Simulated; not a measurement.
HfTe3:

```
Hf Te
1.0
     5.94675    0.00000    0.00000
     0.00000    3.98451    0.00000
    -1.41911    0.00000   10.32160
Hf Te
2 6
Cartesian
  3.0451 0.9961 8.6802
  1.4826 2.9884 1.6414
  0.1171 0.9961 3.3718
  4.4106 2.9884 6.9498
  0.0628 0.9961 9.8104
  4.4648 2.9884 0.5112
  2.8841 0.9961 3.3032
  1.6436 2.9884 7.0184
```

The cell is a database's computed one.

```yaml
Program: an electronic-structure code
Task: single point
Functional: PBEsol
Potentials_or_basis: built-in PAW
Cutoff: "420 eV (not typed: the program's choice for these potentials)"
k_mesh: 5 × 7 × 3
Occupations: fermi-dirac, width 0.05 eV
Spin: no spin polarisation
```

On this cell: pressure -2.2 GPa; largest force 0.269 eV/Å; band gap on the k mesh none (metal or under the smearing width).

The same run follows on a disturbed copy (atoms moved at random, drawn with an rms of 0.05 Å):

```
Hf Te
1.0
     5.94675    0.00000    0.00000
     0.00000    3.98451    0.00000
    -1.41911    0.00000   10.32160
Hf Te
2 6
Direct
  0.71628 0.25900 0.83896
  0.29342 0.73999 0.16087
  0.09972 0.25121 0.32553
  0.90803 0.75384 0.67038
  0.24267 0.24769 0.95142
  0.76449 0.74620 0.04840
  0.56284 0.25529 0.31902
  0.44115 0.75003 0.68610
```

**Question.** What changes?

**Answer.** The energy (extrapolated to zero smearing) moves by +1.2 meV/atom; pressure -2.0 GPa; largest force 0.441 eV/Å; band gap on the k mesh none (metal or under the smearing width).

Forces in eV/Å, atoms in the order of the input:
```
Hf   0.138 -0.264  0.001
Hf  -0.157  0.332 -0.087
Te  -0.270 -0.110 -0.105
Te   0.044  0.027  0.174
Te  -0.043  0.018 -0.140
Te   0.080  0.078  0.197
Te   0.411 -0.159 -0.006
Te  -0.203  0.079 -0.033
```

Stress tensor (GPa, compression positive):
```
-1.95 -0.10  0.35
-0.10 -2.59 -0.15
 0.35 -0.15 -1.50
```

Caveats: the PAW data sets come from PBE, with cores solved anew for the run's functional, which leaves a small shift of forces and pressure; this functional lacks dispersion, which binds the layers, so the pressure and a relaxed spacing across them are unreliable (some runs).

Time and hardware: of two timed runs behind this (PBEsol single point; inputs of 8 atoms), the shorter needed 8 s of wall time and the longer 37 s, on 4 threads of Arm Neoverse V2. Launch command: `dft run input.yaml --threads 4 --pin off --max-ram 11264MiB --backend cpu --events-out ev --progress --plain --runs-dir out`. The hosts were shared, and the program was a development build.
